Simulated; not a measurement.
# ZnF2 with Cu replacing Zn, one structure, two calculations

Cell: a supercell of ZnF2 (rutile type, P4_2/mnm) built from an entry of the Crystallography Open Database (COD), with the ions relaxed around the defect (PBE).

```cif
data_Zn11CuF24
_symmetry_space_group_name_H-M 'Pmmm'
_symmetry_Int_Tables_number 47
_cell_length_a 6.6536
_cell_length_b 6.6536
_cell_length_c 9.4014
_cell_angle_alpha 90.000
_cell_angle_beta 90.000
_cell_angle_gamma 90.000
loop_
_atom_site_label
_atom_site_type_symbol
_atom_site_symmetry_multiplicity
_atom_site_Wyckoff_symbol
_atom_site_fract_x
_atom_site_fract_y
_atom_site_fract_z
Cu Cu 1 a 0.0000 0.0000 0.0000
Zn2 Zn 2 q 0.0000 0.0000 0.3319
Zn4 Zn 1 f 0.5000 0.5000 0.0000
Zn5 Zn 2 t 0.5000 0.5000 0.3338
Zn7 Zn 2 s 0.5000 0.0000 0.1646
Zn8 Zn 1 d 0.5000 0.0000 0.5000
Zn10 Zn 2 r 0.0000 0.5000 0.1675
Zn11 Zn 1 g 0.0000 0.5000 0.5000
F13 F 2 i 0.3062 0.0000 0.0000
F14 F 4 w 0.3053 0.0000 0.3337
F16 F 2 k 0.8010 0.5000 0.0000
F17 F 4 x 0.7990 0.5000 0.3377
F19 F 4 v 0.5000 0.3039 0.1674
F20 F 2 p 0.5000 0.3018 0.5000
F22 F 4 u 0.0000 0.7919 0.1806
F23 F 2 n 0.0000 0.8035 0.5000
```

One atom of each set is listed.

First run. Computed with an electronic-structure code: DFT, PBE, plane waves and PAW, scalar-relativistic, 420 eV cutoff, Γ-centred 3×3×2 k-points, Fermi–Dirac smearing 0.01 eV, cell charge -1.

| site | V_zz (10²¹ V/m²) | η |
| --- | --- | --- |
| Cu | 2.01 | 0.42 |
| Zn2 | -0.82 | 0.64 |
| Zn4 | 2.59 | 0.33 |
| Zn8 | 2.20 | 0.31 |
| Zn10 | -4.81 | 0.67 |
| Zn11 | 1.32 | 0.09 |
| F13 | -8.78 | 0.15 |
| F14 | -8.69 | 0.30 |
| F16 | -8.97 | 0.50 |
| F17 | -8.92 | 0.60 |
| F19 | -8.83 | 0.36 |
| F20 | -8.85 | 0.45 |
| F22 | 9.11 | 0.83 |
| F23 | -8.49 | 0.51 |

Second run. The same atoms and settings, except that the functional is r2SCAN and the cutoff is 500 eV.

Task: Given the first result, estimate the second.

Result: 

```tsv
site	V_zz	η	change of V_zz
Cu	-1.18	0.40	–
Zn2	-0.86	0.60	-0.04
Zn4	2.60	0.35	+0.01
Zn8	2.20	0.30	0.00
Zn10	-4.94	0.65	-0.13
Zn11	1.34	0.08	+0.02
F13	-8.09	0.08	+0.69
F14	-8.12	0.28	+0.57
F16	-8.43	0.48	+0.54
F17	-8.40	0.59	+0.52
F19	-8.28	0.34	+0.55
F20	-8.31	0.43	+0.54
F22	8.64	0.79	-0.47
F23	-7.91	0.51	+0.58
```

The largest change of V_zz along a kept axis is on F13, from -8.78 to -8.09. The whole tensor moves most on Cu, by 1.19 along its most changed direction. In per cent, |V_zz| changes by 0 to +3 on Zn, -8 to -5 on F (all sites that start above 2, bar those whose gradient vanishes or changes sign or whose main axis turns by over 40°). On Cu the largest principal value lies along another axis in the second run, so the two V_zz can't be compared directly. The table leaves out 2 of the 16 sites, with |V_zz| up to 2.63; their tensors move by 0.03 at most along any direction. The statements above cover all sites.

The run isn't spin-polarised, and a state with spin may lie lower. The defect repeats with the cell of 36 atoms, so it feels its images: sites between two images don't show the values beside a lone defect, and zeros or small values of η there can come from the images' arrangement. F and Zn carry a gradient in the pure host already, so the values there aren't the defect's effect alone. The relaxation keeps the site symmetry mmm of the start, so the impurity can't leave its site; a distortion that would localise the partly filled state isn't explored. A uniform background compensates the cell's charge. The defect cell has no gap above 0.1 eV on its mesh, so the values can hang on the smearing and the k-mesh.
For the first run: The cell keeps the host's lattice, where the PBE pressure is 7 GPa (in a charged cell this depends on the convention for the mean potential).
For the second run: With these PAW files V_zz is typically within 2 to 3 % of all-electron values, but misses above 10 % occur on Zn.

Of two timed runs behind this (inputs of 36 atoms), the shorter took 3.1 min of wall time and the longer 5.7 min, on one thread of Arm Neoverse V2. Launch command: `dft run input.yaml --threads 1 --pin off --max-ram 3072MiB --backend cpu --events-out ev --progress --plain --runs-dir out`. The machines were shared with other jobs. The program was a development build.
